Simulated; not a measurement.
What is wrong with this input? (Bi2Te3)

The input below was meant for crystalline Bi2Te3, with PBE, plane waves and PAW.

```yaml
crystal:
  lattice:
    - [4.1734641791, 2.4095506672, 18.7964896434]
    - [-4.1734641791, 2.4095506672, 18.7964896434]
    - [0.0, -4.8191013345, 18.7964896433]
  atoms:
    - { symbol: Bi, position: [0.812, 0.812, 0.812] }
    - { symbol: Bi, position: [0.402, 0.402, 0.402] }
    - { symbol: Te, position: [0.611, 0.611, 0.611] }
    - { symbol: Te, position: [0.2, 0.2, 0.2] }
    - { symbol: Te, position: [0.0, 0.0, 0.0] }
basis:
  ecutwfc: 420
kpoints:
  mp_grid: { grid: [3, 3, 3] }
hamiltonian:
  xc: pbe
scf:
  occupations: { method: gaussian, width: 0.1 }
  max_iter: 57
output:
  forces: true
  stress: true
  eigenvalues: true
```

Command:

```bash
dft run input.yaml --threads 1 --pin off --max-ram 2560MiB --backend cpu --events-out ev --progress --plain --runs-dir out
```

The program printed (HF is the Harris–Foulkes energy, dr2 the density residual in eV):

```text
basis.fft_grid_basis auto: the FFT boxes are laid along the combinations [[1, 0, -1], [0, 1, -1], [0, 0, 1]] of the cell's own vectors, 8.347, 8.347 and 19.404 Å long. The dense box has 60×60×135 points. Along the cell's own vectors, as sized, it would have 135×135×135, 5.06 times as many. Of the 6 symmetry operations that the crystal satisfies within crystal.symmetry.tolerance (time reversal apart …
Pseudopotential: Bi, paw, valence charge 15, recommended cutoff 420 eV (normal)
Pseudopotential: Te, paw, valence charge 16, recommended cutoff 420 eV (normal)
Crystal: 5 atoms, lattice volume = 1134.125 Å³
Basis set: ecut = 420 eV, 22017 PW (Γ), FFT grids on a1−a3, a2−a3, a3, exchange–correlation on 120×120×270 points (8 copies of the dense FFT grid, shifted against one another)
Bands: 47, of which v1, the nominal top of the filled ones, is band 39 counted from 1 (38 counted from 0)
Symmetry: 6 space group operations
Space group: R3m (ITA 160), of the structure as read, at distance tolerance 1.0e-4 Å
k-points: 6 of 27 (time reversal used)
Initial density: superposition of atomic densities, corrected by the library's trained network
SCF iter   1: HF=-45724.285458 eV  Δρ=2.68e-2  dr2=1.22e2
SCF iter   2: HF=-45855.302541 eV  Δρ=6.58e-2  dr2=9.31e2  recentre
SCF iter   3: HF=-45733.399962 eV  Δρ=4.14e-2  dr2=2.97e2
SCF iter   4: HF=-45733.801605 eV  Δρ=4.17e-2  dr2=2.97e2
   ...
SCF iter  31: HF=-45717.533521 eV  Δρ=4.88e-6  dr2=6.11e-7
SCF iter  32: HF=-45717.533521 eV  Δρ=3.56e-6  dr2=3.40e-7
SCF iter  33: F=-45717.533521 eV  HF=-45717.533521 eV  Δρ=4.96e-7  dr2=1.73e-8
SCF 1 converged in 33 iterations: F = -45717.533521 eV  dr2 = 1.73e-8
SCF converged after 33 iterations
Free energy (F): -45717.533521 eV
E sigma→0 (E₀):  -45717.331855 eV
Entropy (-TS):   -0.403331 eV (-80.666 meV/atom)
Fermi energy:    -3.308546 eV
--- Forces (eV/Å), atoms counted from 1 ---
  atom   1  Bi     0.00000000    -0.00000000     0.19000496
  atom   2  Bi     0.00000000     0.00000000    -0.02845709
  atom   3  Te     0.00000000    -0.00000000     0.12909435
  atom   4  Te     0.00000000     0.00000000    -0.28067427
  atom   5  Te     0.00000000     0.00000000    -0.00996313
--- Stress (GPa, compression-positive) ---
       -0.342389      -0.000000      -0.000000
       -0.000000      -0.342389       0.000000
       -0.000000       0.000000      -0.380572
  P = ⅓ Tr σ = -0.3551 GPa (-3.551 kbar)
```

**Question.** The run finished without an error. What is wrong all the same?

**Answer.** The fault is lattice vectors in bohr read as angstrom. Every length is 1.89 times too long, so the atoms are nearly free. The cure is the vectors in angstrom.

The change to the input (which also takes the mesh and iteration limit of the reference run):

```diff
 crystal:
   lattice:
-    - [4.1734641791, 2.4095506672, 18.7964896434]
-    - [-4.1734641791, 2.4095506672, 18.7964896434]
-    - [0.0, -4.8191013345, 18.7964896433]
+    - [2.2085012539, 1.2750787934, 9.94667]
+    - [-2.2085012539, 1.2750787934, 9.94667]
+    - [0.0, -2.5501575869, 9.94667]
 kpoints:
-  mp_grid: { grid: [3, 3, 3] }
+  mp_grid: { grid: [12, 12, 12] }
 scf:
-  max_iter: 57
```

Result of the mended run: a pressure of 1.66 GPa, a largest force of 1.216 eV/Å, no gap. The faulty run's energy lay 3.07 eV per atom higher.

The mended run took 2.9 min on 1 thread of Intel(R) Xeon(R) Processor @ 2.70GHz (shared host), peak memory 1.1 GiB.

This form isn't the usual stable structure of the compound.